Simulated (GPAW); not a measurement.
HgF2:

```
CELL_PARAMETERS angstrom
0.00000 2.77000 2.77000
2.77000 0.00000 2.77000
2.77000 2.77000 0.00000
ATOMIC_POSITIONS crystal
Hg 0.00000 0.00000 0.00000
F 0.75000 0.75000 0.75000
F 0.25000 0.25000 0.25000
```

Base run:

| Item | Value |
| --- | --- |
| Program | GPAW 26.7.0 |
| Functional | r2SCAN |
| Potentials or basis | GPAW PAW data sets (gpaw-data 1.2.1) |
| Cutoff | 800 eV |
| Basis | pw |
| k mesh | 8 × 8 × 8 |
| Occupations | fermi-dirac, width 0.05 eV |
| Spin | no spin polarisation |

Its results: band gap on the k mesh 1.68 eV, direct; pressure -0.2 GPa.

**Question.** The run is repeated on the same cell with these changes: functional from r2SCAN to LDA; potentials or basis from GPAW PAW data sets (gpaw-data 1.2.1) to the program's PAW data sets (release 1.2.1) made for this functional. What comes out?

**Answer.** Band gap on the k mesh 0.83 eV, direct; pressure -5.9 GPa.

Caveats: spin-orbit coupling is left out, which moves the levels of the heavy elements; the PAW data sets were made with another functional, which shifts forces and pressure a little (some runs).

Not every run made on this cell is shown here.

Wall times with 3 atoms in the input: LDA band structure, 66 s; r2SCAN band structure, 3.3 min. They ran on one thread of Arm Neoverse V2. The times give a sense of scale, and aren't a controlled comparison. The hosts were shared with other jobs.
